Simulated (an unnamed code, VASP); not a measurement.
ZrS2: VASP beside the unnamed code

```
Zr S
1.0
     6.14930    0.00000    0.00000
     0.00000    6.14930    0.00000
     0.00000    0.00000    3.72082
Zr S
2 4
Direct
  0.50000 0.50000 0.00000
  0.00000 0.00000 0.50000
  0.69782 0.69782 0.50000
  0.80218 0.19782 0.00000
  0.19782 0.80218 0.00000
  0.30218 0.30218 0.50000
```

Alike in both runs: task single point; functional PBE; k mesh 6 × 6 × 10; occupations gaussian, width 0.02 eV; no spin polarisation.

|  | VASP | unnamed code |
| --- | --- | --- |
| version | VASP 6.6.1 | unnamed code |
| potentials or method | VASP PAW PBE potentials, release 64 (Zr_sv, S) | scalar-relativistic, plane waves, PAW |
| plane-wave cutoff (eV) | 520 | 420 |
| valence electrons in the cell | 48 | 48 |

```tsv
	VASP	unnamed code	unnamed code less VASP
gap on the k mesh at the Fermi level (eV)	0.50	0.49	-0.008
least direct gap on the mesh (eV)	0.50	0.49	-0.008
pressure (GPa)	0.0	0.0	+0.03
rms of the force components (eV/Å)	0.003	0.001	-0.0025
```

Atom by atom the forces differ by 0.003 eV/Å (rms over components).

Cost of the runs:

|  | VASP | unnamed code |
| --- | --- | --- |
| wall time | not given | 48 s |
| run on | 1 core | 1 thread |
| processor | Intel Xeon Platinum 8488C (Sapphire Rapids) | virtual AMD Turin (Zen 5) |
| launch command | `mpirun -np 1 vasp_std > vasp.out` | `dft run input.yaml --threads 1 --pin off --max-ram 2560MiB --backend cpu --events-out ev --progress --plain --runs-dir out` |

Each run was timed once on a host shared with other jobs, which can slow it. A time includes anything else that the run computed. The unnamed code was a development build.
